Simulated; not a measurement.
Runs of the program on TiSi. Symmetry: Amm2, No. 38, orthorhombic system. The conventional cell has a = 3.799 Å, b = 3.613 Å, c = 4.279 Å, α = 90.00°, β = 90.00°, γ = 90.00°. Around Ti (site symmetry mm2) lie 8 Si at 2.62 to 2.90 Å and 4 Ti at 2.80 Å. Si (site symmetry mm2) has 8 Ti at 2.62 to 2.90 Å and 4 Si at 2.80 Å as nearest neighbours. The cell comes from a database or a generator and needn't be the stable form of this composition.

| screening of exact exchange | gap on the mesh (eV) | pressure (GPa) | largest force (eV/Å) |
| --- | --- | --- | --- |
| 0.4 1/A | none | -1.2 | 0.03 |
| 0.6 1/A | none | -0.6 | 0.04 |
| 0.3 1/A | none | -1.4 | 0.02 |
| 0.2 1/A | none | (a) | 0.02 |
| 0.15 1/A | none | (b) | 0.03 |

Alike in all rows: task single point; level HSE(alpha, omega); potentials or basis all-electron PAW datasets made for the crystal; no spin polarisation; cell as given; k mesh 4 × 5 × 5; cutoff (eV) 270; smearing fermi-dirac 0.05 eV; the mesh is coarse, so values aren't converged.

**Question.** Estimate the missing entries.

**Answer.** (a) -1.7; (b) -1.8.

Caveats: all runs use coarse meshes; the k mesh is thin for a metal, which can move the energy by tens of meV per atom.

A gap of «none» marks a metal or a gap under the smearing width.

Timing: 5 timed runs behind this (HSE(alpha single point; inputs of 2 atoms) needed 6.9 to 7.9 min of wall time each (median 7.7 min), on one thread of Intel Xeon at 2.5 GHz (Skylake/Cascade Lake). Launch command: `dft run input.yaml --threads 1 --pin off --max-ram 3072MiB --backend cpu --events-out ev --progress --plain --runs-dir out`. The hosts were shared, and the program was a development build.
